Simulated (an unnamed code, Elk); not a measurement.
# ScCu: eigenvalues along the path

```
CELL_PARAMETERS angstrom
3.24087 0.00000 0.00000
0.00000 3.24087 0.00000
0.00000 0.00000 3.24087
ATOMIC_POSITIONS crystal
Sc 0.50000 0.50000 0.50000
Cu 0.00000 0.00000 0.00000
```

Atom numbers follow the list: Sc1, Cu2.

Structure from Materials Project entry mp-1169 (possibly hypothetical), not relaxed further.

All numbers below come from Elk 11.2.3 with local patches, DFT, PBE, all-electron APW+lo, Dirac cores, scalar-relativistic bands with second-variational spin-orbit coupling.

Settings: a Γ-centred 10×10×10 k mesh, Fermi–Dirac smearing of 0.0544 eV, R·Kmax = 8 on the mean sphere radius, lmax = 10, no spin polarisation; the unnamed code's LAPW agrees with Elk's plain run of this crystal in finding no gap (where the two part, Elk's levels and gaps are left out); second-variational spin–orbit splittings of p shells run somewhat low.

Path points, in fractions of the reciprocal vectors: Γ (0.000, 0.000, 0.000), X (0.000, 0.500, 0.000), M (0.500, 0.500, 0.000), R (0.500, 0.500, 0.500). Levels in eV from the Fermi level, one of each degenerate spinor pair; bands 15 to 47, counted from the lowest band of the run. The gap is zero.

```
# k(1/Å) point b15 b17 b19 b21 b23 b25 b27 b29 b31 b33 b35 b37 b39 b41 b43 b45 b47
0.000 Γ -7.14 -3.86 -3.86 -3.01 -3.01 -2.86 0.56 0.56 3.22 3.22 3.25 6.73 6.92 6.92 13.00 13.00 13.89
0.323 - -6.69 -3.77 -3.75 -3.03 -3.00 -2.86 0.46 0.50 2.59 2.61 3.21 5.30 7.87 7.99 12.58 13.33 16.19
0.646 - -5.46 -3.57 -3.52 -3.08 -3.02 -2.85 -0.64 0.38 1.74 1.77 3.16 4.22 10.09 10.20 11.73 13.23 15.91
0.969 X -4.34 -3.46 -3.30 -3.15 -3.03 -2.83 -2.05 0.31 1.41 1.44 3.13 4.31 11.32 12.38 12.52 13.12 13.33
1.212 - -4.26 -3.53 -3.41 -3.12 -2.91 -2.65 -2.07 0.50 1.34 1.59 3.04 4.29 9.82 11.52 12.31 12.36 13.80
1.454 - -4.16 -3.74 -3.26 -3.17 -3.03 -2.10 -1.79 0.92 1.04 1.99 2.83 4.20 8.08 9.29 12.08 12.77 15.01
1.696 - -4.20 -3.89 -3.31 -3.21 -2.76 -1.98 -0.67 0.51 1.16 2.40 2.64 4.01 7.00 7.79 11.75 13.42 14.27
1.939 M -4.23 -3.94 -3.35 -3.26 -2.61 -1.77 0.13 0.15 0.94 2.57 2.57 3.90 6.65 7.29 11.59 13.81 13.81
2.281 - -4.29 -3.81 -3.28 -3.17 -2.85 -2.45 -0.35 0.29 1.29 2.33 2.65 4.16 6.76 8.69 11.66 13.38 14.54
2.624 - -5.33 -3.62 -3.38 -3.13 -3.08 -2.92 0.17 0.47 1.32 2.15 2.86 4.99 6.60 10.22 11.82 13.65 16.43
2.967 - -6.64 -3.76 -3.73 -3.04 -3.02 -2.87 0.51 0.54 2.40 2.65 3.11 6.18 6.62 8.03 12.82 14.24 15.72
3.310 Γ -7.14 -3.86 -3.86 -3.01 -3.01 -2.86 0.56 0.56 3.22 3.22 3.25 6.73 6.92 6.92 13.00 13.00 13.89
3.645 - -6.66 -3.75 -3.74 -3.04 -3.02 -2.87 0.54 0.54 2.42 2.86 2.87 6.75 6.85 7.03 13.70 13.72 15.51
3.981 - -5.36 -3.51 -3.47 -3.14 -3.12 -2.99 0.54 0.55 1.64 2.10 2.11 6.69 6.74 7.04 14.25 14.30 14.94
4.317 - -3.76 -3.42 -3.37 -3.21 -3.09 -3.06 -0.04 -0.01 2.19 2.20 2.28 6.30 6.67 6.69 11.40 11.63 11.68
4.653 - -3.56 -3.49 -3.34 -2.80 -2.80 -2.15 -0.99 -0.96 3.22 3.23 4.27 4.36 6.57 6.59 9.48 9.53 9.89
4.989 R -3.51 -3.51 -3.35 -2.59 -2.59 -1.50 -1.45 -1.45 3.16 3.97 3.97 6.31 6.37 6.37 8.60 8.66 8.66
5.263 - -3.55 -3.49 -3.35 -2.80 -2.72 -1.80 -1.29 -1.07 3.25 3.58 4.00 5.33 5.37 7.28 8.68 9.42 9.93
5.537 - -3.63 -3.44 -3.35 -3.17 -3.07 -2.08 -1.15 -0.28 2.16 2.67 3.92 4.67 5.91 8.85 9.00 9.93 12.25
5.811 - -3.86 -3.61 -3.40 -3.23 -3.09 -2.12 -1.73 0.55 1.22 2.61 2.69 4.41 8.14 9.28 10.59 10.87 14.74
6.085 - -4.22 -3.52 -3.42 -3.14 -2.92 -2.58 -2.08 0.56 1.19 1.78 2.99 4.31 10.17 10.44 11.94 12.54 14.36
6.360 X -4.34 -3.46 -3.30 -3.15 -3.03 -2.83 -2.05 0.31 1.41 1.44 3.13 4.31 11.32 12.38 12.52 13.12 13.33
7.730 R -3.51 -3.51 -3.35 -2.59 -2.59 -1.50 -1.45 -1.45 3.16 3.97 3.97 6.31 6.37 6.37 8.60 8.66 8.66
8.054 - -3.59 -3.50 -3.35 -3.07 -2.60 -1.61 -1.19 -1.16 2.78 3.95 4.26 5.07 5.09 6.89 8.91 10.13 10.14
8.377 - -3.91 -3.81 -3.38 -3.29 -2.60 -1.74 -0.44 -0.42 1.42 3.43 3.44 3.91 6.02 7.22 10.08 12.40 12.40
8.700 M -4.23 -3.94 -3.35 -3.26 -2.61 -1.77 0.13 0.15 0.94 2.57 2.57 3.90 6.65 7.29 11.59 13.81 13.81
```

Wall times with 2 atoms in the input: unnamed code, 16 s, on one thread (processor not recorded). The unnamed code was a development build.
